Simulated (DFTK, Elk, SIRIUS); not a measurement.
**8 crystals, 3 set-ups of PBEsol: the equilibrium volume**

The same calculation (PBEsol, Γ-centred k mesh with a spacing near 0.25 Å⁻¹, Fermi-Dirac smearing of 0.05 eV, no spin-orbit coupling) was run on each cell with:

- A: DFTK, dojo.nc.sr.pbesol.v0_4_1.standard.upf (PBEsol), cutoffs 1007 to 1497 eV
- B: Elk, APW+lo, large basis, all-electron
- C: SIRIUS, PseudoDojo 0.4.1 PBEsol standard (scalar relativistic), cutoffs 1030 to 1500 eV

Volumes are energy minima over scaled cells at fixed shape and fractions. Among the elements in a form other than the usual one at room conditions: Pt. Not every cell is the stable form of its formula. Spin polarisation and spin-orbit coupling are off unless named.

| crystal | A (Å³/atom) | B (Å³/atom) | C (Å³/atom) |
| --- | --- | --- | --- |
| LiF (Fm-3m) | 8.009 | 8.032 | 8.009 |
| GaN (F-43m) | 11.389 | 11.385 | 11.388 |
| Pt (Im-3m) | 15.167 | 15.199 | 15.167 |
| W (Im-3m) | 15.709 | 15.699 | 15.709 |
| AuIn2 (Fm-3m) | 23.491 | 23.435 | 23.492 |
| LaP (Fm-3m) | 26.676 | 26.724 | 26.677 |
| PbTe (Fm-3m) | 33.446 | 33.446 | 33.445 |
| LaSb (Fm-3m) | 33.572 | 33.615 | 33.572 |

Against the all-electron result, the mean absolute deviation is A 0.14, C 0.14 %. The largest single deviation is -0.29 %, for LiF in A. The figures use the values as printed. The all-electron reference has errors of its own basis, so a deviation may be partly its. Meshes of this size aren't converged for metals, which the comparison doesn't need. The functional is the same throughout, so these differences measure potentials, basis sets and numerical settings.

Wall-clock times: PBEsol single point in Elk (7 runs), 98 s to 14 min each on 2 to 4 threads; PBEsol equation of state in Elk (3 atoms), 4.4 min on 8 threads. They ran on various AMD EPYC, Arm Neoverse and Intel Xeon processors. The times give a sense of scale. The hosts were shared with other jobs.
